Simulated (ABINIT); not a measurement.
# TiRu (Pm-3m) in ABINIT: convergence with k mesh

Aim: find how far k mesh must go before the results for TiRu settle, at BLYP. This setting moves, with any that are tied to it; all else stays.

All numbers are computed with ABINIT 10.8.3 (patched build); they aren't measurements. Logs are shortened: lines on timing, memory, paths and dates and some standing lists are left out, and cuts for length are marked. The log counts tension as positive stress, the text compression.

### 1 Starting point

It takes space group Pm-3m (No. 221, cubic). Conventional cell: a = 3.067 Å, b = 3.067 Å, c = 3.067 Å, α = 90.00°, β = 90.00°, γ = 90.00°. Around Ru (site symmetry m-3m) lie 8 Ti at 2.66 Å. Around Ti (site symmetry m-3m) lie 8 Ru at 2.66 Å.

### 2 With k mesh 2 × 2 × 2

Contents of run.abi:

```
pp_dirpath "./"
pseudos "Ru.upf, Ti.upf"

acell 3.067 3.067 3.067 Angstrom
rprim
     1.0000000000     0.0000000000     0.0000000000
     0.0000000000     1.0000000000     0.0000000000
     0.0000000000     0.0000000000     1.0000000000
ntypat 2
znucl 44 22
natom 2
typat 1 2
xred
     0.0000000000     0.0000000000     0.0000000000
     0.5000000000     0.5000000000     0.5000000000

ecut 1142.878222 eV

kptopt 1
ngkpt 2 2 2
nshiftk 1
shiftk 0.0 0.0 0.0

ixc -106131

nband 18
occopt 4
tsmear 0.00367493

nstep 100
tolvrs 1.0e-10

iomode 3
prtwf 0
prtden 0
prteig 0
prtebands 0
enunit 1
```

Potentials or basis: PseudoDojo NC SR PBE v0.5 stringent.

On the command line:

```sh
$ abinit run.abi > log 2>&1
```

Run time: 12 s. Hardware: 1 thread of Arm Neoverse V1, shared host; peak memory 0.06 GiB.

Results (log left out):

| Property | Result |
| --- | --- |
| Free energy | -4359.7315 eV |
| Pressure | 15.6 GPa |
| Band gap on the k mesh | none (metal or under the smearing width) |
| Valence electrons inside the program's atomic spheres | Ru 13.14; Ti 9.68 |

### 3 With k mesh 3 × 3 × 3

Edit run.abi of step 2 so:

```diff
@@ -19,3 +19,3 @@
 kptopt 1
-ngkpt 2 2 2
+ngkpt 3 3 3
 nshiftk 1
```

Potentials or basis: PseudoDojo NC SR PBE v0.5 stringent.

On the command line:

```sh
$ abinit run.abi > log 2>&1
```

It took 13 s on 1 thread of Arm Neoverse V1, shared host; peak memory 0.06 GiB.

It converged, with:

* Free energy: -4361.7513 eV
* Pressure: 13.5 GPa
* Band gap on the k mesh: 0.60 eV, direct
* Valence electrons inside the program's atomic spheres: Ru 13.00; Ti 9.53

### 4 With k mesh 4 × 4 × 4

Edit run.abi of step 3 so:

```diff
@@ -19,3 +19,3 @@
 kptopt 1
-ngkpt 3 3 3
+ngkpt 4 4 4
 nshiftk 1
```

On the command line:

```sh
$ abinit run.abi > log 2>&1
```

Wall time 24 s (1 thread of Arm Neoverse V1, shared host); peak memory 0.07 GiB.

The run converged. Its results:

| Quantity | Value |
| --- | --- |
| Free energy | -4361.5704 eV |
| Pressure | 11.7 GPa |
| Band gap on the k mesh | none (metal or under the smearing width) |
| Valence electrons inside the program's atomic spheres | Ru 12.99; Ti 9.57 |

### 5 With k mesh 5 × 5 × 5

Edit run.abi of step 4 so:

```diff
@@ -19,3 +19,3 @@
 kptopt 1
-ngkpt 4 4 4
+ngkpt 5 5 5
 nshiftk 1
```

On the command line:

```sh
$ abinit run.abi > log 2>&1
```

Run time: 25 s. Hardware: 1 thread of Arm Neoverse V1, shared host; peak memory 0.07 GiB.

It converged, with:

| Property | Result |
| --- | --- |
| Free energy | -4361.6803 eV |
| Pressure | 11.3 GPa |
| Band gap on the k mesh | none (metal or under the smearing width) |
| Valence electrons inside the program's atomic spheres | Ru 13.00; Ti 9.56 |

### 6 With k mesh 7 × 7 × 7

Edit run.abi of step 5 so:

```diff
@@ -19,3 +19,3 @@
 kptopt 1
-ngkpt 5 5 5
+ngkpt 7 7 7
 nshiftk 1
```

Potentials or basis: PseudoDojo NC SR PBE v0.5 stringent.

On the command line:

```sh
$ abinit run.abi > log 2>&1
```

It took 66 s on 1 thread of Arm Neoverse V1, shared host; peak memory 0.07 GiB.

The run converged. Its results:

```yaml
Free_energy: -4361.6450 eV
Pressure: 11.9 GPa
Band_gap_on_the_k_mesh: none (metal or under the smearing width)
Valence_electrons_inside_the_program's_atomic_spheres: Ru 12.99; Ti 9.56
```

### 7 With k mesh 8 × 8 × 8

Edit run.abi of step 6 so:

```diff
@@ -19,3 +19,3 @@
 kptopt 1
-ngkpt 7 7 7
+ngkpt 8 8 8
 nshiftk 1
```

On the command line:

```sh
$ abinit run.abi > log 2>&1
```

Run time: 2.2 min. Hardware: 1 thread of Arm Neoverse V1, shared host; peak memory 0.08 GiB.

The run converged. Its results:

```yaml
Free_energy: -4361.6556 eV
Pressure: 10.9 GPa
Band_gap_on_the_k_mesh: none (metal or under the smearing width)
Valence_electrons_inside_the_program's_atomic_spheres: Ru 12.99; Ti 9.57
```

### 8 With k mesh 9 × 9 × 9

Edit run.abi of step 7 so:

```diff
@@ -19,3 +19,3 @@
 kptopt 1
-ngkpt 8 8 8
+ngkpt 9 9 9
 nshiftk 1
```

On the command line:

```sh
$ abinit run.abi > log 2>&1
```

It took 89 s on 1 thread of Arm Neoverse V1, shared host; peak memory 0.09 GiB.

Results (log left out):

```yaml
Free_energy: -4361.6528 eV
Pressure: 11.5 GPa
Band_gap_on_the_k_mesh: none (metal or under the smearing width)
Valence_electrons_inside_the_program's_atomic_spheres: Ru 12.99; Ti 9.56
```

### 9 With k mesh 11 × 11 × 11

Edit run.abi of step 8 so:

```diff
@@ -19,3 +19,3 @@
 kptopt 1
-ngkpt 9 9 9
+ngkpt 11 11 11
 nshiftk 1
```

Potentials or basis: PseudoDojo NC SR PBE v0.5 stringent.

On the command line:

```sh
$ abinit run.abi > log 2>&1
```

Run time: 2.4 min. Hardware: 1 thread of Arm Neoverse V1, shared host; peak memory 0.1 GiB.

Results (log left out):

- Free energy: -4361.6509 eV
- Pressure: 11.2 GPa
- Band gap on the k mesh: none (metal or under the smearing width)
- Valence electrons inside the program's atomic spheres: Ru 12.99; Ti 9.56

### 10 With k mesh 14 × 14 × 14

Edit run.abi of step 9 so:

```diff
@@ -19,3 +19,3 @@
 kptopt 1
-ngkpt 11 11 11
+ngkpt 14 14 14
 nshiftk 1
```

Potentials or basis: PseudoDojo NC SR PBE v0.5 stringent.

On the command line:

```sh
$ abinit run.abi > log 2>&1
```

run.abo:

```text
.Version 10.8.3 of ABINIT
 Symmetries : space group Pm -3 m (#221); Bravais cP (primitive cubic)
================================================================================
 Values of the parameters that define the memory need of the present run
     intxc =       0    ionmov =       0      iscf =       7    lmnmax =       6
     lnmax =       6     mgfft =      36  mpssoang =       3    mqgrid =    3001
     natom =       2  nloc_mem =       1    nspden =       1   nspinor =       1
    nsppol =       1      nsym =      48    n1xccc =    2501    ntypat =       2
    occopt =       4   xclevel =       2
       mpw =        2552          nfft =       46656          nkpt =         120
================================================================================
================================================================================

--------------------------------------------------------------------------------
------------- Echo of variables that govern the present computation ------------
--------------------------------------------------------------------------------
 -outvars: echo values of preprocessed input variables --------
            acell      5.7957900282E+00  5.7957900282E+00  5.7957900282E+00 Bohr
              amu      1.01070000E+02  4.78800000E+01
             ecut      4.20000000E+01 Hartree
           enunit           1
                       outvar_i_n : Printing only first  50 k-points.
              ixc     -106131
                       outvar_i_n : Printing only first  50 k-points.
         kptrlatt       14    0    0      0   14    0      0    0   14
          kptrlen      8.11410604E+01
            natom           2
            nband          18
            ngfft          36      36      36
             nkpt         120
            nstep         100
             nsym          48
           ntypat           2
                       prtocc : prtvol=0, do not print more k-points.
           occopt           4
           prtden           0
        prtebands           0
           prteig           0
            prtwf           0
          spgroup         221
           tolvrs      1.00000000E-10
           tsmear      3.67493000E-03 Hartree
            typat      1  2
                       outvars : Printing only first  50 k-points.
           xangst      0.0000000000E+00  0.0000000000E+00  0.0000000000E+00
                       1.5335000000E+00  1.5335000000E+00  1.5335000000E+00
            xcart      0.0000000000E+00  0.0000000000E+00  0.0000000000E+00
                       2.8978950141E+00  2.8978950141E+00  2.8978950141E+00
             xred      0.0000000000E+00  0.0000000000E+00  0.0000000000E+00
                       5.0000000000E-01  5.0000000000E-01  5.0000000000E-01
            znucl       44.00000   22.00000

================================================================================

 chkinp: Checking input parameters for consistency.

================================================================================
== DATASET  1 ==================================================================

--- !DatasetInfo
[... 90 lines left out ...]
pressure_GPa:   1.1381E+01
xred      :
- [  0.0000E+00,   0.0000E+00,   0.0000E+00, Ru]
- [  5.0000E-01,   5.0000E-01,   5.0000E-01, Ti]
cartesian_forces: # hartree/bohr
- [ -0.00000000E+00,  -0.00000000E+00,  -0.00000000E+00, ]
- [ -0.00000000E+00,  -0.00000000E+00,  -0.00000000E+00, ]
force_length_stats: {min:   0.00000000E+00, max:   0.00000000E+00, mean:   0.00000000E+00, }
...

 Integrated electronic density in atomic spheres:
 ------------------------------------------------
 Atom  Sphere_radius  Integrated_density
    1        2.00000         12.99177154
    2        2.00000          9.56171083
================================================================================

 ----iterations are completed or convergence reached----

 Mean square residual over all n,k,spin=   17.336E-07; max=  99.683E-05
 reduced coordinates (array xred) for    2 atoms
       0.000000000000      0.000000000000      0.000000000000
       0.500000000000      0.500000000000      0.500000000000
 rms dE/dt=  0.0000E+00; max dE/dt=  0.0000E+00; dE/dt below (all hartree)
    1       0.000000000000      0.000000000000      0.000000000000
    2       0.000000000000      0.000000000000      0.000000000000

 cartesian coordinates (angstrom) at end:
    1      0.00000000000000     0.00000000000000     0.00000000000000
    2      1.53350000000000     1.53350000000000     1.53350000000000

 cartesian forces (hartree/bohr) at end:
    1     -0.00000000000000    -0.00000000000000    -0.00000000000000
    2     -0.00000000000000    -0.00000000000000    -0.00000000000000
 frms,max,avg= 0.0000000E+00 0.0000000E+00   0.000E+00  0.000E+00  0.000E+00 h/b

 cartesian forces (eV/Angstrom) at end:
    1     -0.00000000000000    -0.00000000000000    -0.00000000000000
    2     -0.00000000000000    -0.00000000000000    -0.00000000000000
 frms,max,avg= 0.0000000E+00 0.0000000E+00   0.000E+00  0.000E+00  0.000E+00 e/A
 length scales=  5.795790028159  5.795790028159  5.795790028159 bohr
              =  3.067000000000  3.067000000000  3.067000000000 angstroms
 Fermi (or HOMO) energy (eV) =  15.09378   Average Vxc (eV)= -12.73507
 Eigenvalues (   eV  ) for nkpt= 120  k points:
 kpt#   1, nband= 18, wtk=  0.00036, kpt=  0.0000  0.0000  0.0000 (reduced coord)
 -57.55565  -42.15527  -27.52631  -27.52631  -27.52631  -18.30985  -18.30985  -18.30985
   8.01653   10.17675   10.17675   13.51714   13.51714   13.51714   16.55838   16.55838
  18.20870   18.20870
 prteigrs : prtvol=0 or 1, do not print more k-points.

--- !EnergyTerms
iteration_state     : {dtset: 1, }
comment             : Components of total free energy in Hartree
kinetic             :  5.61526032715088E+01
hartree             :  2.65311036978753E+01
xc                  : -2.56522365967033E+01
Ewald energy        : -1.24475041130957E+02
psp_core            :  5.00506639418371E+00
local_psp           : -1.06283493019958E+02
non_local_psp       :  8.43403453761371E+00
internal            : -1.60287962846437E+02
'-kT*entropy'       :  2.29714431345513E-05
total_energy        : -1.60287939874994E+02
total_energy_eV     : -4.36165704251104E+03
band_energy         : -1.20738103923932E+01
...

 Cartesian components of stress tensor (hartree/bohr^3)
  sigma(1 1)= -3.86844962E-04  sigma(3 2)=  0.00000000E+00
  sigma(2 2)= -3.86844962E-04  sigma(3 1)=  0.00000000E+00
  sigma(3 3)= -3.86844962E-04  sigma(2 1)=  0.00000000E+00

-Cartesian components of stress tensor (GPa)         [Pressure=  1.1381E+01 GPa]
- sigma(1 1)= -1.13813717E+01  sigma(3 2)=  0.00000000E+00
- sigma(2 2)= -1.13813717E+01  sigma(3 1)=  0.00000000E+00
- sigma(3 3)= -1.13813717E+01  sigma(2 1)=  0.00000000E+00

== END DATASET(S) ==============================================================
================================================================================

 -outvars: echo values of variables after computation  --------
            acell      5.7957900282E+00  5.7957900282E+00  5.7957900282E+00 Bohr
           etotal     -1.6028793987E+02
            fcart     -0.0000000000E+00 -0.0000000000E+00 -0.0000000000E+00
                      -0.0000000000E+00 -0.0000000000E+00 -0.0000000000E+00
           strten     -3.8684496182E-04 -3.8684496182E-04 -3.8684496182E-04
                       0.0000000000E+00  0.0000000000E+00  0.0000000000E+00
           xangst      0.0000000000E+00  0.0000000000E+00  0.0000000000E+00
                       1.5335000000E+00  1.5335000000E+00  1.5335000000E+00
             xred      0.0000000000E+00  0.0000000000E+00  0.0000000000E+00
                       5.0000000000E-01  5.0000000000E-01  5.0000000000E-01
 Calculation completed.
```

Wall time 6.5 min (1 thread of Arm Neoverse V1, shared host); peak memory 0.14 GiB.

Results:

| Quantity | Value |
| --- | --- |
| Free energy | -4361.6570 eV |
| Pressure | 11.4 GPa |
| Band gap on the k mesh | none (metal or under the smearing width) |
| Valence electrons inside the program's atomic spheres | Ru 12.99; Ti 9.56 |

### 11 Result

| k mesh | energy less the tightest run (meV/atom) | pressure (GPa) | gap on the mesh (eV) | SCF cycles | CPU time (s) | peak memory (GiB) |
| --- | --- | --- | --- | --- | --- | --- |
| 2 × 2 × 2 | 962.77 | 15.57 | 0.000 | 34 | 12 | 0.06 |
| 3 × 3 × 3 | -47.15 | 13.50 | 0.599 | 24 | 13 | 0.06 |
| 4 × 4 × 4 | 43.33 | 11.71 | 0.000 | 20 | 24 | 0.07 |
| 5 × 5 × 5 | -11.65 | 11.32 | 0.000 | 18 | 25 | 0.07 |
| 7 × 7 × 7 | 6.03 | 11.86 | 0.000 | 25 | 65 | 0.07 |
| 8 × 8 × 8 | 0.71 | 10.87 | 0.000 | 28 | 130 | 0.08 |
| 9 × 9 × 9 | 2.12 | 11.51 | 0.000 | 19 | 88 | 0.09 |
| 11 × 11 × 11 | 3.09 | 11.24 | 0.000 | 19 | 140 | 0.1 |
| 14 × 14 × 14 | 0.00 | 11.38 | 0.000 | 26 | 390 | 0.14 |

Against the tightest run, the gap on the mesh stays within 0.01 eV from 4 × 4 × 4 on. Not settled before the last step: the energy (to 1 meV/atom), the pressure (to 0.1 GPa). Meshes of other sizes hit other points, so gaps and Fermi surfaces needn't settle smoothly. The tightest run that finished is the yardstick and may itself not be fully converged.

Caveats: the potentials were made for another functional, which shifts forces and pressure.
